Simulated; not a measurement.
MgSe: the effect of functional

The system is MgSe.

```
Se Mg
1.0
     4.19313    0.00000    0.00000
    -2.09657    3.63136    0.00000
     0.00000    0.00000    6.77097
Se Mg
2 2
Direct
  0.33333 0.66667 0.37669
  0.66667 0.33333 0.87669
  0.33333 0.66667 0.99831
  0.66667 0.33333 0.49831
```

The cell comes from a database or a generator and needn't be the stable form of this composition.

The cell isn't the ideal one: volume scaled by 0.98.

Alike in all runs:

| Quantity | Value |
| --- | --- |
| Program | unnamed code |
| Task | single point |
| Potentials or basis | built-in PAW |
| k mesh | 7 × 7 × 4 |
| Occupations | fermi-dirac, width 0.05 eV |
| Spin | no spin polarisation |

| functional | cutoff | gap on the mesh (eV) | pressure (GPa) |
| --- | --- | --- | --- |
| LDA | 420 eV (not typed: the program's choice for these potentials) | ? | ? |
| PBEsol | 420 eV (not typed: the program's choice for these potentials) | 2.60 | 0.7 |
| r2SCAN | 500 eV (not typed: the program's choice for these potentials) | 3.45 | 1.0 |

Problem. What does the run with functional LDA give?

Solution. gap on the mesh 2.48 eV; pressure -0.9 GPa.

Caveats: odd divisions of the mesh miss points on the zone boundary, where band edges often lie, so the gap on the mesh can be too wide; the PAW data sets come from PBE, with cores solved anew for the run's functional, which leaves a small shift of forces and pressure.

Wall time of the runs with 4 atoms in the input: LDA single point, 4 s; PBEsol single point, 4.7 s; r2SCAN single point, 11 s. They ran on one thread of Intel Xeon at 2.3 GHz. Launch command: `dft run input.yaml --threads 1 --pin off --max-ram 3584MiB --backend cpu --events-out ev --progress --plain --runs-dir out`. This isn't a like-for-like benchmark. The hosts were shared, and the program was a development build.
